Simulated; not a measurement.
BW:

```
W B
1.0
     1.58091   -4.24112    0.00000
     1.58091    4.24112    0.00000
     0.00000    0.00000    3.09513
W B
2 2
Cartesian
  1.5809 3.0145 0.7738
  1.5809 -3.0145 2.3213
  1.5809 0.5176 0.7738
  1.5809 -0.5176 2.3213
```

The cell comes from a database or a generator and needn't be the stable form of this composition.

Base run:

| Quantity | Value |
| --- | --- |
| Program | unnamed code |
| Functional | revPBE |
| Potentials or basis | built-in PAW |
| Cutoff | 420 eV (not typed: the program's choice for these potentials) |
| k mesh | 9 × 9 × 9 |
| Occupations | fermi-dirac, width 0.05 eV |
| Spin | no spin polarisation |

Its results: band gap on the k mesh none (metal or under the smearing width); pressure 7.0 GPa; largest force 0.046 eV/Å.

The run is repeated on the same cell with these changes: functional from revPBE to BLYP. What comes out?

Band gap on the k mesh none (metal or under the smearing width); pressure 14.6 GPa; largest force 0.129 eV/Å.

Caveats: spin-orbit coupling is left out, which moves the levels of the heavy elements; the PAW data sets come from PBE, with cores solved anew for the run's functional, which leaves a small shift of forces and pressure.

Wall-clock times with 4 atoms in the input: BLYP band structure, 7.5 s; revPBE band structure, 9.6 s. They ran on one thread of Intel Xeon at 2.3 GHz. Launch command: `dft run input.yaml --threads 1 --pin off --max-ram 3584MiB --backend cpu --events-out ev --progress --plain --runs-dir out`. This isn't a like-for-like benchmark. The hosts were shared, and the program was a development build.
